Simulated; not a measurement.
Input and command of a calculation (plane waves; scalar-relativistic PAW potentials unless the input names others):

```yaml
crystal:
  lattice:
    - [-0.0744495481, 4.5587582341, 7.0055952491]
    - [2.2117674855, -0.0142918634, 6.9908907924]
    - [2.2723512377, 4.5661129303, -0.0285702527]
  atoms:
    - { symbol: si, position: [0.5605499354, 0.5671223661, 0.9372597684] }
    - { symbol: Si, position: [0.3111023204, 0.3127874401, 0.6915311239] }
    - { symbol: Si, position: [0.6832136498, 0.6930962427, 0.3107434226] }
    - { symbol: Si, position: [0.9364125386, 0.9346439001, 0.5658222844] }
    - { symbol: O, position: [0.6280912837, 0.1208710642, 0.623072775] }
    - { symbol: O, position: [0.6310806226, 0.6198429422, 0.1231981942] }
    - { symbol: O, position: [0.6329097697, 0.6225460534, 0.6233049042] }
    - { symbol: O, position: [0.1251415222, 0.6215635246, 0.6266310699] }
    - { symbol: O, position: [0.1838741687, 0.8126285088, 0.186117031] }
    - { symbol: O, position: [0.8196920101, 0.1817354408, 0.8092163414] }
    - { symbol: O, position: [0.4309102437, 0.0691712473, 0.4413263806] }
    - { symbol: O, position: [0.0570229941, 0.4439902108, 0.0617735252] }
basis:
  ecutwfc: 500
kpoints:
  mp_grid: { grid: [6, 6, 6] }
hamiltonian:
  xc: r2scan
scf:
  occupations: { method: gaussian, width: 0.02 }
  max_iter: 60
output:
  forces: true
  eigenvalues: true
  stress: true
```

```bash
dft run input.yaml --threads 2 --pin off --max-ram 3584MiB --backend cpu --events-out ev --progress --plain --runs-dir out
```

What will the program do with this input?

The program refuses it, because of an unknown element (crystal.atoms[0].symbol: "Si" → "si"). With the sound run's settings it is accepted.

Abridged log:
```
Error: YAML parse error: error: line 7 column 17: `si` is not an element symbol (H … Og, case-exact)
 --> <input>:7:17
  |
5 |     - [2.2723512377, 4.5661129303, -0.0285702527]
6 |   atoms:
7 |     - { symbol: si, position: [0.5605499354, 0.5671223661, 0.9372597684] }
  |                 ^ `si` is not an element symbol (H … Og, case-exact)
8 |     - { symbol: Si, position: [0.3111023204, 0.3127874401, 0.6915311239] }
9 |     - { symbol: Si, position: [0.6832136498, 0.6930962427, 0.3107434226] }
  |
```